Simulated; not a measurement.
The system is PbI2.

```
Pb I
1.0
     4.55500    0.00000    0.00000
    -2.27750    3.94475    0.00000
     0.00000    0.00000    6.97700
Pb I
1 2
Direct
  0.00000 0.00000 0.00000
  0.66667 0.33333 0.73500
  0.33333 0.66667 0.26500
```

Base run:

| Item | Value |
| --- | --- |
| Program | unnamed code |
| Functional | PBEsol |
| Potentials or basis | all-electron LAPW, relativistic spinors |
| Cutoff | 163 eV (chosen from the basis error) |
| Basis error allowed | 0.002 eV/atom |
| k mesh | 5 × 5 × 3 |
| Occupations | fermi-dirac, width 0.05 eV |
| Spin | spin-orbit coupling, no magnetisation |

Its results: band gap on the k mesh 1.52 eV, direct; pressure 0.1 GPa; largest force 0.037 eV/Å.

The run is repeated on the same cell with these changes: potentials or basis from all-electron LAPW, relativistic spinors to all-electron LAPW, scalar-relativistic; spin from spin-orbit coupling, no magnetisation to no spin polarisation. What comes out?

Band gap on the k mesh 2.31 eV, direct; pressure 0.1 GPa; largest force 0.014 eV/Å.

Spin-orbit coupling splits the band edges, which narrows the gap.

Caveats: the mesh misses the band edges, which the band path finds closer together; this functional lacks dispersion, which binds the layers, so the pressure and a relaxed spacing across them are unreliable; spin-orbit coupling is left out, which as a rule narrows the gap of such compounds by several tenths of an eV (some runs).

Wall-clock times with 3 atoms in the input: PBEsol band structure, 11 s; PBEsol band structure with spin-orbit coupling, 91 s. They ran on 2 threads of Arm Neoverse V2. Launch command: `dft run input.yaml --threads 2 --pin off --max-ram 8192MiB --backend cpu --events-out ev --progress --plain --runs-dir out`. Each time covers all that its run computed. The hosts were shared, so the times are rough. The program was a development build.
